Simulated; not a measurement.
# BiTe3 (R3m): settings compared, part 2 of 2

### Step 4. Band structure, PBEsol

File input.yaml:

```yaml
crystal:
  lattice:
    - [2.1583991894, 1.246152353, 8.2915284248]
    - [-2.1583991894, 1.246152353, 8.2915284248]
    - [0.0, -2.492304706, 8.2915284248]
  atoms:
    - { symbol: Bi, position: [0.607435, 0.607435, 0.607435] }
    - { symbol: Te, position: [0.19482, 0.19482, 0.19482] }
    - { symbol: Te, position: [0.022723, 0.022723, 0.022723] }
    - { symbol: Te, position: [0.776523, 0.776523, 0.776523] }
hamiltonian:
  xc: pbesol
  pseudopotentials: { kind: paw }
kpoints:
  mp_grid: { grid: [4, 4, 4] }
  band_path:
    path:
      - [[0.0, 0.0, 0.0], [0.5, 0.0, 0.0], [0.5, 0.181725171, -0.181725171]]
      - [[0.818274829, 0.5, 0.181725171], [0.5, 0.5, 0.5], [0.0, 0.0, 0.0], [0.3408625855, 0.0, -0.3408625855]]
      - [[0.6591374145, 0.3408625855, 0.0], [0.5, 0.5, 0.0], [0.6591374145, 0.6591374145, 0.181725171], [0.5, 0.5, 0.5]]
      - [[0.5, 0.0, 0.0], [0.818274829, 0.3408625855, 0.3408625855]]
    npoints: 14
scf:
  occupations: { method: fermi_dirac, width: 0.05 }
  n_extra_bands: 10
output:
  forces: true
  stress: true
  eigenvalues: true
  fatbands: false
```

The run is started by

```sh
$ dft run input.yaml --threads 2 --pin off --max-ram 5632MiB --backend cpu --events-out ev --progress --plain --runs-dir out
```

Run time: 14 s. Hardware: 2 threads of Intel Xeon Platinum 8375C at 2.90GHz (Ice Lake), shared host; peak memory 0.68 GiB.

Results (log left out):

* Free energy: -32946.3283 eV
* Pressure: -2.6 GPa
* Largest force: 0.170 eV/Å
* Band gap on the k mesh: none (metal or under the smearing width)

Forces on the atoms (eV/Å):
```
Bi   0.000  0.000 -0.068
Te   0.000  0.000  0.170
Te   0.000  0.000 -0.011
Te   0.000  0.000 -0.091
```

Stress tensor (GPa, compression positive):
```
-2.16  0.00  0.00
 0.00 -2.16  0.00
 0.00  0.00 -3.52
```

Levels at the corners of the path, in eV from the Fermi level:
```
point  band 30  band 31  band 32  band 33  band 34  band 35
    Γ    -0.90    -0.42    -0.35    -0.35     1.58     1.58
    L    -1.91    -0.82    -0.61     0.65     1.86     2.43
   B1    -2.52    -0.59    -0.20     1.16     2.34     3.08
    B    -2.52    -0.59    -0.20     1.16     2.34     3.08
    Z    -1.47     0.13     0.13     1.07     1.47     1.47
    Γ    -0.90    -0.42    -0.35    -0.35     1.58     1.58
    X    -1.73    -1.35     0.43     0.74     2.54     2.82
    Q    -1.73    -1.35     0.43     0.74     2.54     2.82
    F    -1.47    -0.94     0.04     0.30     2.27     2.81
   P1    -1.89    -0.49    -0.44     0.62     1.99     2.77
    Z    -1.47     0.13     0.13     1.07     1.47     1.47
    L    -1.91    -0.82    -0.61     0.65     1.86     2.43
    P    -1.89    -0.49    -0.44     0.62     1.99     2.77
```

Caveat: the k mesh is coarse (spacing up to 0.42 Å⁻¹), so the values aren't converged; spin-orbit coupling is left out, which moves the levels of the heavy elements; the PAW data sets come from PBE, with cores solved anew for the run's functional, which leaves a small shift of forces and pressure.

### Step 5. Band structure, RPBE

input.yaml: that of step 4 with these lines changed.

```diff
@@ -11,3 +11,3 @@
 hamiltonian:
-  xc: pbesol
+  xc: rpbe
   pseudopotentials: { kind: paw }
```

The run is started by

```sh
$ dft run input.yaml --threads 2 --pin off --max-ram 5632MiB --backend cpu --events-out ev --progress --plain --runs-dir out
```

Wall time 14 s (2 threads of Intel Xeon Platinum 8375C at 2.90GHz (Ice Lake), shared host); peak memory 0.68 GiB.

It converged, with:

```
Free energy            : -33378.2878 eV
Pressure               : 1.2 GPa
Largest force          : 0.147 eV/Å
Band gap on the k mesh : none (metal or under the smearing width)
```

Forces on the atoms (eV/Å):
```
Bi   0.000  0.000 -0.061
Te   0.000  0.000  0.147
Te   0.000  0.000 -0.004
Te   0.000  0.000 -0.083
```

Stress tensor (GPa, compression positive):
```
1.53 0.00 0.00
0.00 1.53 0.00
0.00 0.00 0.52
```

Levels at the corners of the path, in eV from the Fermi level:
| point | band 28 | band 29 | band 30 | band 31 | band 32 | band 33 | band 34 | band 35 | band 36 | band 37 |
| --- | --- | --- | --- | --- | --- | --- | --- | --- | --- | --- |
| Γ | -1.00 | -1.00 | -0.88 | -0.38 | -0.38 | -0.36 | 1.58 | 1.58 | 2.65 | 3.69 |
| L | -2.75 | -2.34 | -1.93 | -0.80 | -0.60 | 0.61 | 1.85 | 2.47 | 2.68 | 4.08 |
| B1 | -3.82 | -2.65 | -2.51 | -0.60 | -0.19 | 1.15 | 2.35 | 3.09 | 3.27 | 5.86 |
| B | -3.82 | -2.65 | -2.51 | -0.60 | -0.19 | 1.15 | 2.35 | 3.09 | 3.27 | 5.86 |
| Z | -1.86 | -1.51 | -1.51 | 0.10 | 0.10 | 1.09 | 1.46 | 1.46 | 1.59 | 4.83 |
| Γ | -1.00 | -1.00 | -0.88 | -0.38 | -0.38 | -0.36 | 1.58 | 1.58 | 2.65 | 3.69 |
| X | -3.32 | -3.23 | -1.75 | -1.35 | 0.42 | 0.73 | 2.55 | 2.83 | 3.45 | 5.82 |
| Q | -3.32 | -3.23 | -1.75 | -1.35 | 0.42 | 0.73 | 2.55 | 2.83 | 3.45 | 5.82 |
| F | -3.38 | -3.14 | -1.50 | -0.96 | 0.06 | 0.33 | 2.31 | 2.82 | 3.00 | 3.37 |
| P1 | -3.31 | -2.52 | -1.92 | -0.47 | -0.46 | 0.63 | 2.02 | 2.75 | 2.95 | 3.63 |
| Z | -1.86 | -1.51 | -1.51 | 0.10 | 0.10 | 1.09 | 1.46 | 1.46 | 1.59 | 4.83 |
| L | -2.75 | -2.34 | -1.93 | -0.80 | -0.60 | 0.61 | 1.85 | 2.47 | 2.68 | 4.08 |
| P | -3.31 | -2.52 | -1.92 | -0.47 | -0.46 | 0.63 | 2.02 | 2.75 | 2.95 | 3.63 |

Caveat: the k mesh is coarse (spacing up to 0.42 Å⁻¹), so the values aren't converged; spin-orbit coupling is left out, which moves the levels of the heavy elements; the PAW data sets come from PBE, with cores solved anew for the run's functional, which leaves a small shift of forces and pressure.

### Step 6. Band structure, revPBE

input.yaml: that of step 5 with these lines changed.

```diff
@@ -11,3 +11,3 @@
 hamiltonian:
-  xc: rpbe
+  xc: revpbe
   pseudopotentials: { kind: paw }
@@ -29,2 +29,2 @@
   eigenvalues: true
-  fatbands: false
+  fatbands: true
```

Potentials or basis: built-in PAW.

The run is started by

```sh
$ dft run input.yaml --threads 2 --pin off --max-ram 5632MiB --backend cpu --events-out ev --progress --plain --runs-dir out
```

It took 22 s on 2 threads of Intel Xeon Platinum 8375C at 2.90GHz (Ice Lake), shared host; peak memory 0.68 GiB.

The run converged. Its results:

```yaml
Free_energy: -33366.1654 eV
Pressure: 0.8 GPa
Largest_force: 0.150 eV/Å
Band_gap_on_the_k_mesh: none (metal or under the smearing width)
```

Forces in eV/Å, atoms in the order of the input:
```
Bi   0.000  0.000 -0.062
Te   0.000  0.000  0.150
Te   0.000  0.000 -0.005
Te   0.000  0.000 -0.084
```

Stress tensor (GPa, compression positive):
```
1.16 0.00 0.00
0.00 1.16 0.00
0.00 0.00 0.13
```

Levels at the corners of the path, in eV from the Fermi level:
| point | band 28 | band 29 | band 30 | band 31 | band 32 | band 33 | band 34 | band 35 | band 36 | band 37 |
| --- | --- | --- | --- | --- | --- | --- | --- | --- | --- | --- |
| Γ | -0.99 | -0.99 | -0.88 | -0.37 | -0.37 | -0.37 | 1.58 | 1.58 | 2.64 | 3.69 |
| L | -2.75 | -2.34 | -1.92 | -0.80 | -0.60 | 0.62 | 1.85 | 2.47 | 2.67 | 4.07 |
| B1 | -3.82 | -2.65 | -2.51 | -0.60 | -0.19 | 1.15 | 2.35 | 3.08 | 3.27 | 5.85 |
| B | -3.82 | -2.65 | -2.51 | -0.60 | -0.19 | 1.15 | 2.35 | 3.08 | 3.27 | 5.85 |
| Z | -1.85 | -1.50 | -1.50 | 0.10 | 0.10 | 1.09 | 1.46 | 1.46 | 1.58 | 4.82 |
| Γ | -0.99 | -0.99 | -0.88 | -0.37 | -0.37 | -0.37 | 1.58 | 1.58 | 2.64 | 3.69 |
| X | -3.32 | -3.23 | -1.74 | -1.35 | 0.43 | 0.73 | 2.55 | 2.83 | 3.45 | 5.81 |
| Q | -3.32 | -3.23 | -1.74 | -1.35 | 0.43 | 0.73 | 2.55 | 2.83 | 3.45 | 5.81 |
| F | -3.38 | -3.14 | -1.50 | -0.96 | 0.06 | 0.32 | 2.30 | 2.82 | 3.00 | 3.36 |
| P1 | -3.31 | -2.52 | -1.91 | -0.47 | -0.46 | 0.63 | 2.02 | 2.75 | 2.94 | 3.62 |
| Z | -1.85 | -1.50 | -1.50 | 0.10 | 0.10 | 1.09 | 1.46 | 1.46 | 1.58 | 4.82 |
| L | -2.75 | -2.34 | -1.92 | -0.80 | -0.60 | 0.62 | 1.85 | 2.47 | 2.67 | 4.07 |
| P | -3.31 | -2.52 | -1.91 | -0.47 | -0.46 | 0.63 | 2.02 | 2.75 | 2.94 | 3.62 |

Caveat: the k mesh is coarse (spacing up to 0.42 Å⁻¹), so the values aren't converged; spin-orbit coupling is left out, which moves the levels of the heavy elements; the PAW data sets come from PBE, with cores solved anew for the run's functional, which leaves a small shift of forces and pressure.

### Step 7. Summary

| level | gap on the mesh (eV) | pressure (GPa) | largest force (eV/Å) |
| --- | --- | --- | --- |
| LDA | none | -3.6 | 0.21 |
| PBE | none | -0.1 | 0.16 |
| PBEsol | none | -2.6 | 0.17 |
| RPBE | none | 1.2 | 0.15 |
| revPBE | none | 0.8 | 0.15 |

Alike in all rows: task band structure; potentials or basis built-in PAW; no spin polarisation; cell as given; k mesh 4 × 4 × 4; cutoff (eV) 420; smearing fermi-dirac 0.05 eV; the mesh is coarse, so values aren't converged.

Caveats: all runs use coarse meshes; spin-orbit coupling is left out, which moves the levels of the heavy elements; the PAW data sets come from PBE, with cores solved anew for the run's functional, which leaves a small shift of forces and pressure (some runs).

Total energies depend on the potentials used, so only differences within one code and one set of settings carry meaning.
